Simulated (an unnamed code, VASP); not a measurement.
**Ca in VASP and in the unnamed code**

```xyz
1
Lattice="-2.2052 2.2052 2.1961 2.2052 -2.2052 2.1961 2.2052 2.2052 -2.1961" Properties=species:S:1:pos:R:3 pbc="T T T"
Ca    0.0000    0.0000    2.1961
```

This isn't the form of Ca at room conditions, which is fcc.

Alike in both runs: task relaxation of cell and atoms; functional PBE; k mesh 9 × 9 × 9; collinear spin.

```csv
,VASP,unnamed code
version,VASP 6.6.1,unnamed code
potentials or method,"VASP PAW PBE potentials, release 64 (Ca_sv)",JTH PAW LDA
plane-wave cutoff (eV),600,840
occupations,"methfessel-paxton of order 1, width 0.1 eV","cold, width 0.1 eV"
valence electrons in the cell,10,10
```

```tsv
	VASP	unnamed code	unnamed code less VASP
net moment per atom (μB)	0.18	0.16	-0.025
size of the moment on the site where the two differ most (μB)	0.04	0.07	+0.036
relaxed volume (Å³/atom)	42.14	42.14	-0.008
relaxed cell length with the largest relative difference (Å)	3.797	3.797	-0.0003
```

Site moments also hang on the region over which each program counts them.

Caveats: the plane-wave basis is chosen anew once the cell has moved, so the energies of steps on either side of that aren't comparable (unnamed code).

Cost of the runs:

- unnamed code: 66 s of wall time on 1 thread of an Arm Neoverse N1, started by `dft run input.yaml --threads 1 --pin off --max-ram 2560MiB --backend cpu --events-out ev --progress --plain --runs-dir out`.

Each run was timed once on a host shared with other jobs, which can slow it. The unnamed code's time covers its whole relaxation, of 4 steps. The unnamed code was a development build.
